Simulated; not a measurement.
# Two states of Ti$_{3}$Sb

```
Sb Ti
1.0
     5.16119    0.00000    0.00000
     0.00000    5.16119    0.00000
     0.00000    0.00000    5.16119
Sb Ti
2 6
Direct
  0.00000 0.00000 0.00000
  0.50000 0.50000 0.50000
  0.00000 0.50000 0.25000
  0.00000 0.50000 0.75000
  0.25000 0.00000 0.50000
  0.75000 0.00000 0.50000
  0.50000 0.75000 0.00000
  0.50000 0.25000 0.00000
```

Level: r2SCAN; 500 eV; 4×4×4 (shifted by 0.5, 0.5, 0.5 steps) mesh; fermi-dirac occupations (width 0.1 eV); the program, fixed geometry.

State A: Ti3 up, Ti4 up, Ti5 up, Ti6 up, Ti7 up, Ti8 up (collinear spin). State B: no moments (no spin polarisation).

Task: Compare the two self-consistent states.

Result: State A is lower by 15.0 meV an atom at zero smearing; in free energy at this smearing B lies +6.8 meV an atom from A.

```tsv
state	free energy (meV/atom)	largest moment in a small sphere (μB)	net moment (μB/cell)	gap on mesh (eV)	pressure (GPa)	largest force (eV/Å)
A	0.0	0.48	4.25	metal	4.5	0.00
B	6.8	0.00	0.00	metal	3.4	0.00
```

Origin: a database entry at a rescaled volume. Caveats: the k mesh is coarse if the cell is a metal.

Run times: of two timed runs behind this (inputs of 8 atoms), the shorter took 58 s of wall time and the longer 1.7 min, on one thread (processor not recorded). The program was a development build.
